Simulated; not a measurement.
# Pressure coefficients of TlI

```cif
data_structure
_symmetry_space_group_name_H-M 'P 1'
_symmetry_Int_Tables_number 1
_cell_length_a 4.1980
_cell_length_b 4.1980
_cell_length_c 4.1980
_cell_angle_alpha 90.000
_cell_angle_beta 90.000
_cell_angle_gamma 90.000
_cell_volume 73.98
loop_
_atom_site_label
_atom_site_type_symbol
_atom_site_fract_x
_atom_site_fract_y
_atom_site_fract_z
_atom_site_occupancy
Tl1 Tl 0.00000 0.00000 0.00000 1
I1 I 0.50000 0.50000 0.50000 1
```

The runs use the primitive cell with vectors (4.198, 0.000, 0.000), (0.000, 4.198, 0.000), (0.000, 0.000, 4.198) Å, to which the k mesh refers.

The cell is COD entry 9008795, as deposited and not checked against the literature; nothing was relaxed.

No spin–orbit coupling, which matters for the heavy atoms here.

Theory: DFT, PBE, all-electron LAPW, scalar-relativistic.

Sampling and basis: a Γ-centred 6×6×6 k mesh, Fermi–Dirac smearing of 0.03 eV, basis error target 0.5 meV/atom, no spin polarisation.

The cell is scaled evenly with fractional coordinates held. Semilocal gaps are too small, but their slopes carry over better.

```
V/V(cell)  P (GPa)  gap on the k mesh (eV)
   0.9500     2.53                   1.425
   0.9750     1.82                   1.525
   1.0000     1.21                   1.617
   1.0250     0.69                   1.701
```

(1) From the rows at 0.9750 and 1.0250, what is the bulk modulus at the cell's volume?

(2) What are the gap's volume deformation potential and pressure coefficient?

(3) Predict the row at V/V(cell) = 1.0500. How far is a linear estimate of P off?

## Answers

(1) B = −ΔP/Δln V = −[(0.69) − (1.82)]/0.05001 = 22.6 GPa. This is the modulus at 1.21 GPa, not at zero pressure.

(2) dEg/dln V = (1.701 − 1.525)/0.05001 = 3.52 eV, and dEg/dP = −(dEg/dln V)/B = -156 meV/GPa: pressure narrows the gap.

(3) P = 0.23 GPa, gap 1.777 eV. The linear estimate P(cell) − B ln(V/V(cell)) = 0.11 GPa misses by 0.12 GPa, since the modulus falls on expansion.

Timing: 5 timed runs behind this (inputs of 2 atoms) needed 7.2 to 26 s of wall time each (median 7.7 s), on one thread of Arm Neoverse V1. Launch command: `dft run input.yaml --threads 1 --pin off --max-ram 2048MiB --backend cpu --events-out ev --progress --plain --runs-dir out`. The hosts were shared, and the program was a development build.
